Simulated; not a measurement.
# Sc2Al: how settings move the results

The task here is to estimate one member of a computed series from the others.

Method: DFT PBEsol, scalar-relativistic, plane waves, PAW for the base; runs at other levels say so in their headings and inputs.

1 further run of the same task is left out (set aside as unsound or not needed). Runs told in other sessions of the task aren't counted.

**The starting structure**

It takes space group P6_3/mmc (No. 194, hexagonal). Conventional cell: a = 4.893 Å, b = 4.893 Å, c = 6.161 Å, α = 90.00°, β = 90.00°, γ = 120.00°. Sc (site symmetry -3m) has 8 Sc at 3.08 to 3.22 Å and 6 Al at 3.22 Å in its first shell of neighbours. Sc (site symmetry -6m2) has 5 Al at 2.82 to 3.08 Å and 6 Sc at 3.22 Å in its first shell of neighbours. Al (site symmetry -6m2) has 11 Sc at 2.82 to 3.22 Å in its first shell of neighbours.

As a file:

```cif
data_structure
_symmetry_space_group_name_H-M 'P 1'
_symmetry_Int_Tables_number 1
_cell_length_a 4.8926
_cell_length_b 4.8926
_cell_length_c 6.1614
_cell_angle_alpha 90.000
_cell_angle_beta 90.000
_cell_angle_gamma 120.000
_cell_volume 127.73
loop_
_atom_site_label
_atom_site_type_symbol
_atom_site_fract_x
_atom_site_fract_y
_atom_site_fract_z
_atom_site_occupancy
Sc1 Sc 0.00000 0.00000 0.00000 1
Sc2 Sc 0.00000 0.00000 0.50000 1
Sc3 Sc 0.33333 0.66667 0.75000 1
Sc4 Sc 0.66667 0.33333 0.25000 1
Al1 Al 0.33333 0.66667 0.25000 1
Al2 Al 0.66667 0.33333 0.75000 1
```

The structure comes from the Materials Project (structure only); it is used as listed.

**The base input**

Input file input.yaml:

```yaml
crystal:
  lattice:
    - [4.8926114005, 0.0, 0.0]
    - [-2.4463057002, 4.2371257637, 0.0]
    - [0.0, 0.0, 6.16142057]
  atoms:
    - { symbol: Sc, position: [0.0, 0.0, 0.0] }
    - { symbol: Sc, position: [0.0, 0.0, 0.5] }
    - { symbol: Sc, position: [0.33333333, 0.66666667, 0.75] }
    - { symbol: Sc, position: [0.66666667, 0.33333333, 0.25] }
    - { symbol: Al, position: [0.33333333, 0.66666667, 0.25] }
    - { symbol: Al, position: [0.66666667, 0.33333333, 0.75] }
basis:
  ecutwfc: 420
kpoints:
  mp_grid: { grid: [12, 12, 6] }
hamiltonian:
  xc: pbesol
scf:
  occupations: { method: gaussian, width: 0.1 }
output:
  forces: true
  stress: true
  eigenvalues: true
  populations: true
  write_density: true
  write_potential: true
  elf: true
  volumetric_format: npy
```

It was run beforehand and gave: -1582.7797 eV/atom at zero smearing, pressure -2.06 GPa, largest force 0.000 eV/Å, no gap on the mesh, in 6 SCF cycles and 19 s.

The first run:

Input file input.yaml:

```yaml
crystal:
  lattice:
    - [4.8926114005, 0.0, 0.0]
    - [-2.4463057002, 4.2371257637, 0.0]
    - [0.0, 0.0, 6.16142057]
  atoms:
    - { symbol: Sc, position: [0.0, 0.0, 0.0] }
    - { symbol: Sc, position: [0.0, 0.0, 0.5] }
    - { symbol: Sc, position: [0.3333333333, 0.6666666667, 0.75] }
    - { symbol: Sc, position: [0.6666666667, 0.3333333333, 0.25] }
    - { symbol: Al, position: [0.3333333333, 0.6666666667, 0.25] }
    - { symbol: Al, position: [0.6666666667, 0.3333333333, 0.75] }
basis:
  ecutwfc: 420
kpoints:
  mp_grid: { grid: [12, 12, 6] }
hamiltonian:
  xc: lda
scf:
  occupations: { method: gaussian, width: 0.1 }
output:
  forces: true
  stress: true
  eigenvalues: true
relax:
  adjacent_minimum: "off"
  f_tol: 0.01
  max_steps: 60
  cell: { stress_tol: 0.05 }
```

Run with:

```bash
$ dft run input.yaml --threads 1 --pin off --max-ram 2560MiB --backend cpu --events-out ev --progress --plain --runs-dir out
```

Among the steps run: Relaxing with functional LDA; Relaxing with functional PBEsol; Relaxing with functional PBE; Relaxation, functional: r2SCAN.

One of the session's tables, all rows but one given; the rest of the session is left out.

It belongs to the step «What the functional of a full relaxation changes». 

| functional | a (Å) | c (Å) | volume (Å³/atom) |
| --- | --- | --- | --- |
| LDA | ? | ? | ? |
| PBEsol | 4.851 | 6.085 | 20.67 |
| PBE | 4.899 | 6.160 | 21.34 |
| r2SCAN | 4.888 | 6.163 | 21.26 |

Q: Estimate the row for LDA from the others.

As computed: a (Å): 4.796; c (Å): 6.004; volume (Å³/atom): 19.93. In the column «a (Å)» it is the lowest.

Wall time of the runs with 6 atoms in the input, where recorded: PBEsol single point, 22 s; PBE cell relaxation, 64 s; LDA cell relaxation, 78 s; PBEsol cell relaxation, 79 s; r2SCAN cell relaxation, 2 min. They ran on one thread of Arm Neoverse V2 or Intel Xeon Platinum 8259CL (Skylake/Cascade Lake). This isn't a like-for-like benchmark. The hosts were shared, and the program was a development build.
